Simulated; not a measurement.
Below is a relaxed structure of SrNbO₃. It was relaxed at this level from a Materials Project cell.

Method: DFT PBE, scalar-relativistic, plane waves, PAW. Cutoff 420 eV, Γ-centred mesh, Gaussian smearing, collinear spin.

```
Sr Nb O
1.0
     4.06205    0.00000    0.00000
     0.00000    4.06205    0.00000
     0.00000    0.00000    4.06205
Sr Nb O
1 1 3
Direct
  0.50000 0.50000 0.50000
  0.00000 0.00000 0.00000
  0.00000 0.50000 0.00000
  0.00000 0.00000 0.50000
  0.50000 0.00000 0.00000
```

Energies over the elements count from the elements' standard structures at the same level (O₂ as a molecule), with no fitted energy shifts.

(1) What space group does it have?

(2) What is its formation energy per atom?

(3) Is it a metal?

(4) Which magnetic moments does it keep?

## Answers

(1) Pm-3m (No. 221), the cubic perovskite type. Conventional cell: a = 4.062 Å. Sr is surrounded by 12 O at 2.87 Å and 8 Nb at 3.52 Å; around Nb lie 6 O at 2.03 Å and 8 Sr at 3.52 Å; O has 2 Nb at 2.03 Å, 4 Sr at 2.87 Å and 8 O at 2.87 Å.

(2) −2.82 eV/atom. Whether it is stable depends on the other phases of the system, which aren't compared here.

(3) Yes, bands cross the Fermi level on the 10×10×10 mesh.

(4) 0.00 μB per atom net, the space between the atoms included; by site: all under 0.1 μB.

The last run used collinear spin, a 10×10×10 mesh for its 5-atom cell and Gaussian smearing of 0.10 eV. Symmetry constrained the relaxation, so the result can be a saddle point.

Wall time of the runs with 5 atoms in the input, where recorded: PBE single point, 4.6 s; PBE cell relaxation, 59 s. They ran on one thread of Arm Neoverse V1. Launch command: `dft run input.yaml --threads 1 --pin off --max-ram 2560MiB --backend cpu --events-out ev --progress --plain --runs-dir out`. Each time covers all that its run computed. The hosts were shared, and the program was a development build.
